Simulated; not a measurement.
# SnAs (Fm-3m): equation of state

How stiff is SnAs in PBEsol, and what volume does it want? The cell is scaled to several volumes.

All numbers are computed with an electronic-structure code; they aren't measurements. Logs are shortened: lines on timing, memory, paths and dates and some standing lists are left out, and cuts for length are marked.

## 1. Starting point

It takes space group Fm-3m (No. 225, cubic). The conventional cell has a = 5.681 Å, b = 5.681 Å, c = 5.681 Å, α = 90.00°, β = 90.00°, γ = 90.00°. Sn (site symmetry m-3m) has 6 As at 2.84 Å as nearest neighbours. As (site symmetry m-3m) is surrounded by 6 Sn at 2.84 Å.

## 2. Single point, PBEsol, 21.54 Å³/atom (volume scaled by 0.94)

input.yaml

```yaml
crystal:
  lattice:
    - [0.0, 2.7825143418, 2.7825143418]
    - [2.7825143418, 0.0, 2.7825143418]
    - [2.7825143418, 2.7825143418, 0.0]
  atoms:
    - { symbol: Sn, position: [0.0, 0.0, 0.0] }
    - { symbol: As, position: [0.5, 0.5, 0.5] }
hamiltonian:
  xc: pbesol
  pseudopotentials: { kind: paw }
kpoints:
  mp_grid: { grid: [8, 8, 8] }
scf:
  occupations: { method: fermi_dirac, width: 0.05 }
output:
  forces: true
  stress: true
  eigenvalues: true
```

Potentials or basis: built-in PAW.

On the command line:

```console
$ dft run input.yaml --threads 2 --pin off --max-ram 5632MiB --backend cpu --events-out ev --progress --plain --runs-dir out
```

The program printed:

```text
Warning: RAYON_NUM_THREADS=2 ignored (pool sized by the plan → 2); use --threads N
Engine: dft, x86_64-unknown-linux-gnu
Pseudopotentials: kind: paw
Pseudopotential: Sn, paw, valence charge 14, recommended cutoff 420 eV (normal), Sn.paw
Pseudopotential: As, paw, valence charge 15, recommended cutoff 420 eV (normal), As.paw
Functional definition: PBEsol
  exchange = pbesol_x
  correlation = pbesol_c
Crystal: 2 atoms, lattice volume = 43.087 Å³
Basis set: ecut = 420 eV, 869 PW (Γ), exchange–correlation on 54×54×54 points (8 copies of the dense FFT grid, shifted against one another)
Bands: 19, of which v1, the nominal top of the filled ones, is band 15 counted from 1 (14 counted from 0)
Symmetry: 48 space group operations
Space group: Fm-3m (ITA 225), of the structure as read, at distance tolerance 3.5e-5 Å
k-points: 29 of 512
Non-local potential: Sn, projectors of the file, l = 0: 2, l = 1: 2, l = 2: 2, l = 3: 2
Non-local potential: As, projectors of the file, l = 0: 2, l = 1: 2, l = 2: 3, l = 3: 1
PAW form: soft (Blöchl's): semilocal exchange-correlation on the pseudo side does not see the compensation charge
PAW frozen core: Sn, regenerated for the run's functional, and the local potential with it (the file was generated under x = pbe(κ = 0.804, μ = 0.2195149727645171), c = pbe(β = 0.06672455060314922))
PAW frozen core: As, regenerated for the run's functional, and the local potential with it (the file was generated under x = pbe(κ = 0.804, μ = 0.2195149727645171), c = pbe(β = 0.06672455060314922))
PAW one-centre angular grid: Sn, 590 points (default); XC on 64 Gauss nodes
PAW one-centre angular grid: As, 590 points (default); XC on 64 Gauss nodes
Initial density: superposition of atomic densities (neutral atoms: chi_scale 0, normalization atom), corrected by the library's trained network
Initial wavefunctions: pseudopotential atomic-orbital guess
Functional: x = pbesol(κ = 0.804, μ = 0.12345679012345678), c = pbesol(β = 0.046)
SCF iter   1: F=—  HF=-10762.878580 eV  |F-HF|=—  |Δ(HF+E_count)|=         —  Δρ=2.70e-3  dr2=3.55e-3  ethr=1.77e-3  ⟨swp⟩=5.9  Hψ=2707  notcnv=0
preconditioner: auto → Kerker (q_TF=auto, 2.554 Å⁻¹)  [metal: Δε(μ)=0.206 eV  Ē_g=18.701 eV  σ=0.050 eV  W_gap=0.49  n_scr=14 (ndim 8)  ℏωp=24.7 eV  f_vac=0.000  D(μ)=1.14/eV (n_scr^D=8)]
SCF iter   2: F=—  HF=-10762.876329 eV  |F-HF|=—  |Δ(HF+E_count)|=   2.25e-3  Δρ=1.63e-3  dr2=1.27e-3  ethr=1.22e-5  ⟨swp⟩=2.1  Hψ=1110  notcnv=0
SCF iter   3: F=—  HF=-10762.876003 eV  |F-HF|=—  |Δ(HF+E_count)|=   3.26e-4  Δρ=5.11e-4  dr2=1.75e-4  ethr=4.37e-6  ⟨swp⟩=2.1  Hψ=710  notcnv=0
SCF iter   4: F=—  HF=-10762.875970 eV  |F-HF|=—  |Δ(HF+E_count)|=   3.34e-5  Δρ=2.32e-4  dr2=2.60e-5  ethr=6.04e-7  ⟨swp⟩=2.9  Hψ=914  notcnv=0
SCF iter   5: F=—  HF=-10762.875972 eV  |F-HF|=—  |Δ(HF+E_count)|=   2.12e-6  Δρ=5.96e-5  dr2=2.12e-6  ethr=8.96e-8  ⟨swp⟩=3.0  Hψ=976  notcnv=0
SCF iter   6: F=—  HF=-10762.875972 eV  |F-HF|=—  |Δ(HF+E_count)|=   3.39e-7  Δρ=3.04e-5  dr2=2.86e-7  ethr=7.30e-9  ⟨swp⟩=2.0  Hψ=971  notcnv=0
SCF iter   7: F=-10762.875972 eV  HF=-10762.875972 eV  |F-HF|=3.08e-8  |Δ(HF+E_count)|=   1.42e-7  Δρ=9.51e-6  dr2=3.23e-8  ethr=3.45e-10  ⟨swp⟩=5.2  Hψ=2564  notcnv=0
SCF 1 converged in 7 iterations: F = -10762.875972 eV  dr2 = 3.23e-8
SCF converged after 7 iterations
Free energy (F): -10762.875972 eV
Harris-Foulkes:  -10762.875972 eV  (|F-HF|=3.08e-8)
Internal energy: -10762.867226 eV  (E = F + TS)
E sigma→0 (E₀):  -10762.871599 eV
Entropy (-TS):   -0.008746 eV (-4.373 meV/atom)
Fermi energy:    12.283985 eV
--- Per-component energies (eV) ---
  E_band       = -264.672618
  E_kinetic    = 293.392595
  E_local      = -2345.931231  (includes V_loc(G=0)·N_el)
  E_nonlocal   = -698.481081
  E_hartree    = 1394.479750
  E_xc         = -459.663675
  E_vxc        = -178.471334  (∫ρ·V_xc dr)
  E_paw        = -5858.521461  (= ΣΔE_a)
  E_vpaw       = -124.149588  (= ΣTr[D̂ρ^β])
  E_aug_tail   = 0.000007  (compensation charges beyond the density's cutoff)
  E_ewald      = -3089.393399
  E_core_change = 1.251268  (= ΣΔE_core)
  E_smearing   = -0.008746  (= −TS)
  E_closure    = -0.000000  (closes the sum)
  Σ components = -10762.875972   (vs F -10762.875972, Δ=0.00e0)
--- Forces (eV/Å), atoms counted from 1 ---
  atom   1  Sn    -0.00000000     0.00000000     0.00000000
  atom   2  As     0.00000000     0.00000000     0.00000000
  max |Σ_I F_I| component: 1.25e-30 eV/Å
--- Stress (GPa, compression-positive) ---
        6.894443       0.000000       0.000000
        0.000000       6.894443       0.000000
        0.000000       0.000000       6.894443
  P = ⅓ Tr σ = 6.8944 GPa (68.944 kbar)
--- Band table (eV; the first three rows and the last of 29) ---
  k-point 0: bands = ["-23.2609", "-23.2609", "-23.2519", "-23.2519", "-23.2519", "-9.2105", "-9.2105", "-9.1967", "-9.1967", "-9.1967", "-1.5461", "10.2759", "11.1357", "11.1357", "11.1357", "18.1916", "18.1916", "18.1916", "18.3373"]
  k-point 1: bands = ["-23.2607", "-23.2607", "-23.2518", "-23.2517", "-23.2517", "-9.2134", "-9.2134", "-9.1962", "-9.1928", "-9.1928", "-1.3409", "8.5045", "11.1570", "11.1570", "12.4703", "17.0275", "17.0275", "17.0608", "18.4252"]
  k-point 2: bands = ["-23.2604", "-23.2604", "-23.2516", "-23.2512", "-23.2512", "-9.2219", "-9.2219", "-9.1952", "-9.1820", "-9.1820", "-0.7406", "6.3174", "11.2600", "11.2600", "13.2444", "15.4336", "15.4336", "16.0428", "18.9723"]
  k-point 28: bands = ["-23.2610", "-23.2597", "-23.2510", "-23.2510", "-23.2495", "-9.2638", "-9.2119", "-9.1845", "-9.1845", "-9.1511", "1.7573", "4.9986", "6.9944", "6.9944", "13.4400", "14.6844", "18.3391", "18.3391", "21.9017"]
```

Wall time 1.1 s (2 threads of Intel Xeon Platinum 8259CL at 2.50GHz (Skylake/Cascade Lake), shared host); peak memory 0.39 GiB.

Results:

| Quantity | Value |
| --- | --- |
| Free energy | -10762.8760 eV |
| Pressure | 6.9 GPa |
| Band gap on the k mesh | none (metal or under the smearing width) |

Caveat: the PAW data sets come from PBE, with cores solved anew for the run's functional, which leaves a small shift of forces and pressure.

## 3. Single point, PBEsol, 22.00 Å³/atom (volume scaled by 0.96)

input.yaml, as its differences from that of step 2:

```diff
@@ -2,5 +2,5 @@
   lattice:
-    - [0.0, 2.7825143418, 2.7825143418]
-    - [2.7825143418, 0.0, 2.7825143418]
-    - [2.7825143418, 2.7825143418, 0.0]
+    - [0.0, 2.8021101589, 2.8021101589]
+    - [2.8021101589, 0.0, 2.8021101589]
+    - [2.8021101589, 2.8021101589, 0.0]
   atoms:
```

Potentials or basis: built-in PAW.

On the command line:

```console
$ dft run input.yaml --threads 2 --pin off --max-ram 5632MiB --backend cpu --events-out ev --progress --plain --runs-dir out
```

Wall time 1 s (2 threads of Intel Xeon Platinum 8259CL at 2.50GHz (Skylake/Cascade Lake), shared host); peak memory 0.38 GiB.

Results (log left out):

```yaml
Free_energy: -10762.9094 eV
Pressure: 4.8 GPa
Band_gap_on_the_k_mesh: none (metal or under the smearing width)
```

Caveat: the PAW data sets come from PBE, with cores solved anew for the run's functional, which leaves a small shift of forces and pressure.

## 4. Single point, PBEsol, 22.46 Å³/atom (volume scaled by 0.98)

input.yaml, as its differences from that of step 3:

```diff
@@ -2,5 +2,5 @@
   lattice:
-    - [0.0, 2.8021101589, 2.8021101589]
-    - [2.8021101589, 0.0, 2.8021101589]
-    - [2.8021101589, 2.8021101589, 0.0]
+    - [0.0, 2.8214356672, 2.8214356672]
+    - [2.8214356672, 0.0, 2.8214356672]
+    - [2.8214356672, 2.8214356672, 0.0]
   atoms:
@@ -19 +19,5 @@
   eigenvalues: true
+  write_density: true
+  write_potential: true
+  elf: true
+  volumetric_format: npy
```

On the command line:

```console
$ dft run input.yaml --threads 2 --pin off --max-ram 5632MiB --backend cpu --events-out ev --progress --plain --runs-dir out
```

Run time: 1.4 s. Hardware: 2 threads of Intel Xeon Platinum 8259CL at 2.50GHz (Skylake/Cascade Lake), shared host; peak memory 0.4 GiB.

Results (log left out):

- Free energy: -10762.9316 eV
- Pressure: 3.0 GPa
- Band gap on the k mesh: none (metal or under the smearing width)

Caveat: the PAW data sets come from PBE, with cores solved anew for the run's functional, which leaves a small shift of forces and pressure.

## 5. Single point, PBEsol, 22.92 Å³/atom

input.yaml

```yaml
crystal:
  lattice:
    - [0.0, 2.8405, 2.8405]
    - [2.8405, 0.0, 2.8405]
    - [2.8405, 2.8405, 0.0]
  atoms:
    - { symbol: Sn, position: [0.0, 0.0, 0.0] }
    - { symbol: As, position: [0.5, 0.5, 0.5] }
hamiltonian:
  xc: pbesol
  pseudopotentials: { kind: paw }
kpoints:
  mp_grid: { grid: [8, 8, 8] }
scf:
  occupations: { method: fermi_dirac, width: 0.05 }
output:
  forces: true
  stress: true
  eigenvalues: true
```

On the command line:

```console
$ dft run input.yaml --threads 2 --pin off --max-ram 5632MiB --backend cpu --events-out ev --progress --plain --runs-dir out
```

Wall time 1.1 s (2 threads of Intel Xeon Platinum 8259CL at 2.50GHz (Skylake/Cascade Lake), shared host); peak memory 0.39 GiB.

Results (log left out):

```yaml
Free_energy: -10762.9439 eV
Pressure: 1.4 GPa
Band_gap_on_the_k_mesh: none (metal or under the smearing width)
```

Caveat: the PAW data sets come from PBE, with cores solved anew for the run's functional, which leaves a small shift of forces and pressure.

## 6. Single point, PBEsol, 23.38 Å³/atom (volume scaled by 1.02)

input.yaml, as its differences from that of step 5:

```diff
@@ -2,5 +2,5 @@
   lattice:
-    - [0.0, 2.8405, 2.8405]
-    - [2.8405, 0.0, 2.8405]
-    - [2.8405, 2.8405, 0.0]
+    - [0.0, 2.8593118065, 2.8593118065]
+    - [2.8593118065, 0.0, 2.8593118065]
+    - [2.8593118065, 2.8593118065, 0.0]
   atoms:
```

Potentials or basis: built-in PAW.

On the command line:

```console
$ dft run input.yaml --threads 2 --pin off --max-ram 5632MiB --backend cpu --events-out ev --progress --plain --runs-dir out
```

Wall time 1.2 s (2 threads of Intel Xeon Platinum 8259CL at 2.50GHz (Skylake/Cascade Lake), shared host); peak memory 0.4 GiB.

The run converged. Its results:

```
Free energy            : -10762.9475 eV
Pressure               : -0.1 GPa
Band gap on the k mesh : none (metal or under the smearing width)
```

Caveat: the PAW data sets come from PBE, with cores solved anew for the run's functional, which leaves a small shift of forces and pressure.

## 7. Single point, PBEsol, 23.84 Å³/atom (volume scaled by 1.04)

input.yaml, as its differences from that of step 6:

```diff
@@ -2,5 +2,5 @@
   lattice:
-    - [0.0, 2.8593118065, 2.8593118065]
-    - [2.8593118065, 0.0, 2.8593118065]
-    - [2.8593118065, 2.8593118065, 0.0]
+    - [0.0, 2.8778792866, 2.8778792866]
+    - [2.8778792866, 0.0, 2.8778792866]
+    - [2.8778792866, 2.8778792866, 0.0]
   atoms:
```

On the command line:

```console
$ dft run input.yaml --threads 2 --pin off --max-ram 5632MiB --backend cpu --events-out ev --progress --plain --runs-dir out
```

Wall time 1.2 s (2 threads of Intel Xeon Platinum 8259CL at 2.50GHz (Skylake/Cascade Lake), shared host); peak memory 0.39 GiB.

Results (log left out):

* Free energy: -10762.9430 eV
* Pressure: -1.4 GPa
* Band gap on the k mesh: none (metal or under the smearing width)

Caveat: the PAW data sets come from PBE, with cores solved anew for the run's functional, which leaves a small shift of forces and pressure.

## 8. Single point, PBEsol, 24.29 Å³/atom (volume scaled by 1.06)

input.yaml, as its differences from that of step 7:

```diff
@@ -2,5 +2,5 @@
   lattice:
-    - [0.0, 2.8778792866, 2.8778792866]
-    - [2.8778792866, 0.0, 2.8778792866]
-    - [2.8778792866, 2.8778792866, 0.0]
+    - [0.0, 2.8962102221, 2.8962102221]
+    - [2.8962102221, 0.0, 2.8962102221]
+    - [2.8962102221, 2.8962102221, 0.0]
   atoms:
@@ -19 +19,5 @@
   eigenvalues: true
+  write_density: true
+  write_potential: true
+  elf: true
+  volumetric_format: npy
```

On the command line:

```console
$ dft run input.yaml --threads 2 --pin off --max-ram 5632MiB --backend cpu --events-out ev --progress --plain --runs-dir out
```

Wall time 1.5 s (2 threads of Intel Xeon Platinum 8259CL at 2.50GHz (Skylake/Cascade Lake), shared host); peak memory 0.39 GiB.

It converged, with:

```yaml
Free_energy: -10762.9314 eV
Pressure: -2.6 GPa
Band_gap_on_the_k_mesh: none (metal or under the smearing width)
```

Caveat: the PAW data sets come from PBE, with cores solved anew for the run's functional, which leaves a small shift of forces and pressure.

## 9. Equation of state, PBEsol

Potentials or basis: built-in PAW.

No new run: the results of the series are fitted here.

Results:

```
Equilibrium volume                      : 23.34 Å³/atom
Bulk modulus                            : 71 GPa
Pressure derivative of the bulk modulus : 4.5 (rough: it moves with the points fitted)
```

Energy against volume, from the lowest point:
```tsv
volume (Å³/atom)	energy (meV/atom)
21.543	35.75
22.002	19.06
22.460	7.95
22.918	1.78
23.377	0.00
23.835	2.22
24.294	8.04
```
